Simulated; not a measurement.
A 12-atom cell of SnO2 (Pa-3) from a materials database, relaxed with r2SCAN: it is cubic, Pa-3 (No. 205); conventional cell a = 5.101 Å, 11.06 Å³ an atom. Sn is surrounded by 6 O at 2.08 Å; O is surrounded by 3 Sn at 2.08 Å. The primitive cell holds 12 atoms in 132.69 Å³. Calculated for a static, non-magnetic cell.

Computed values: HSE06 (4×4×4) gives a least gap of 2.57 eV and a least direct gap of 2.68 eV. r2SCAN's ε∞ is 4.77.

**Question.** What is the density?

**Answer.** The cell holds 4 Sn, 8 O: M = 4×118.710 + 8×15.999 = 602.83 u in V = 132.69 Å³. ρ = 1.66054 × M/V = 1.66054 × 602.83/132.69 = 7.544 g/cm³, for the static r2SCAN lattice.

**Question.** At what wavelength does absorption set in by HSE06, excitons left aside?

**Answer.** λ = 1239.84 eV nm/E: 482 nm for the least gap, where it needs phonons and is weak, and 463 nm for direct transitions. The direct edge lies in the visible range.

**Question.** What refractive index and reflectivity at normal incidence follow, below the gap and above the phonons?

**Answer.** n = √4.77 = 2.184; R = ((n − 1)/(n + 1))² = (1.184/3.184)² = 13.8 % a face.

The meshes of the hybrids are coarse, so their gaps aren't converged to the digits shown.

For a response run the program warns that the ground state's bands aren't all converged, so ε∞ carries an extra error.

Cost: 6 timed runs behind this (inputs of 12 atoms) needed 14 s to 1.7 min of wall time each (median 20 s), on one NVIDIA H100 GPU, with 2 threads of AMD EPYC 7R13 (Zen 3). For example: r2SCAN relaxation, 22 s; HSE06 single point, 1.7 min. Each time covers all that its run computed. The hosts were shared, so the times are rough. The program was a development build.
